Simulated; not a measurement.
# MoPt: single point with PBE

Crystal: MoPt.

```
Pt Mo
1.0
     2.82147    0.00000    0.00000
    -1.41074    2.44347    0.00000
     0.00000    0.00000    4.52709
Pt Mo
1 1
Direct
  0.33333 0.66667 0.50000
  0.66667 0.33333 0.00000
```

The cell comes from a database or a generator and needn't be the stable form of this composition.

```
Program             : unnamed code
Task                : single point
Functional          : PBE
Potentials or basis : built-in PAW
Cutoff              : 420 eV (not typed: the program's choice for these potentials)
k mesh              : 11 × 11 × 6
Occupations         : gaussian, width 0.016 eV
Spin                : no spin polarisation
```

```yaml
Pressure: -1.9 GPa
Band_gap_on_the_k_mesh: none (metal or under the smearing width)
```

Stress tensor (GPa, compression positive):
```
-2.34  0.00  0.00
 0.00 -2.34  0.00
 0.00  0.00 -1.05
```

Levels at points of the mesh, in eV from the Fermi level:
| k point | band 12 | band 13 | band 14 | band 15 | band 16 | band 17 | band 18 | band 19 | band 20 |
| --- | --- | --- | --- | --- | --- | --- | --- | --- | --- |
| (0.00, 0.00, 0.00) | -3.77 | -2.48 | -2.39 | -2.39 | -0.73 | -0.73 | 0.27 | 2.05 | 2.05 |
| (0.00, 0.00, -0.50) | -3.90 | -3.90 | -2.68 | -2.68 | -2.09 | 0.04 | 0.04 | 1.97 | 1.97 |

Wall time 3.2 s on 2 threads of Intel(R) Xeon(R) Processor @ 2.50GHz (Skylake/Cascade Lake) (shared host), peak memory 0.36 GiB.

Spin-orbit coupling is left out, which matters for the levels of Pt.
